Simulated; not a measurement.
All cells below were computed with r2SCAN (plane-wave PAW, no spin polarisation, atoms fixed as given).

Problem. Which of them gave these results: no gap, pressure 7.7 GPa, largest force 0.00 eV/Å, largest positive Bader charge +1.48 e?
A.
YGa (500 eV, 10×10×10 mesh on the cell that ran, as a rule the primitive one, fermi-dirac 0.0171 eV)
```cif
data_structure
_symmetry_space_group_name_H-M 'Fm-3m'
_symmetry_Int_Tables_number 225
_cell_length_a 5.7121
_cell_length_b 5.7121
_cell_length_c 5.7121
_cell_angle_alpha 90.000
_cell_angle_beta 90.000
_cell_angle_gamma 90.000
_cell_volume 186.38
loop_
_atom_site_label
_atom_site_type_symbol
_atom_site_symmetry_multiplicity
_atom_site_Wyckoff_symbol
_atom_site_fract_x
_atom_site_fract_y
_atom_site_fract_z
_atom_site_occupancy
Ga1 Ga 4 a 0.00000 0.00000 0.00000 1
Y1 Y 4 b 0.50000 0.00000 0.00000 1
```
B.
AgSnGe (500 eV, 6×6×8 mesh on the cell that ran, as a rule the primitive one, fermi-dirac 0.0453 eV)
```
Sn Ag Ge
1.0
     7.10107    0.00000    0.00000
    -3.55054    6.14971    0.00000
     0.00000    0.00000    4.19609
Sn Ag Ge
3 3 3
Direct
  0.41674 0.00000 0.00000
  0.58326 0.58326 0.00000
  0.00000 0.41674 0.00000
  0.75131 0.00000 0.50000
  0.24869 0.24869 0.50000
  0.00000 0.75131 0.50000
  0.66670 0.33330 0.50000
  0.33330 0.66670 0.50000
  0.00000 0.00000 0.00000
```
C.
Ag3Sb (500 eV, 8×5×5 mesh on the cell that ran, as a rule the primitive one, tetrahedron)
```cif
data_structure
_symmetry_space_group_name_H-M 'Pmm2'
_symmetry_Int_Tables_number 25
_cell_length_a 3.0385
_cell_length_b 4.8983
_cell_length_c 5.3098
_cell_angle_alpha 90.000
_cell_angle_beta 90.000
_cell_angle_gamma 90.000
_cell_volume 79.03
loop_
_atom_site_label
_atom_site_type_symbol
_atom_site_symmetry_multiplicity
_atom_site_Wyckoff_symbol
_atom_site_fract_x
_atom_site_fract_y
_atom_site_fract_z
_atom_site_occupancy
Sb1 Sb 1 a 0.00000 0.00000 0.00000 1
Ag1 Ag 1 c 0.50000 0.00000 0.50000 1
Ag2 Ag 1 b 0.00000 0.50000 0.35000 1
Ag3 Ag 1 d 0.50000 0.50000 0.83000 1
```

Solution. A. The others gave AgSnGe: no gap, 3.2 GPa; Ag3Sb: no gap, 0.0 GPa.

Origins: AgSnGe, a known structure type with other elements, at an estimated volume; YGa, a known structure type with other elements, at an estimated volume; Ag3Sb, a database entry at a rescaled volume. Caveats for one or more cells: many states at the Fermi level without spin polarisation, so a magnetic state may lie lower; empty levels are not fully converged.

Time and hardware: 3 timed runs behind this (inputs of 2 to 9 atoms) took 14 s to 4.9 min of wall time each, on one thread (processor not recorded). The program was a development build.
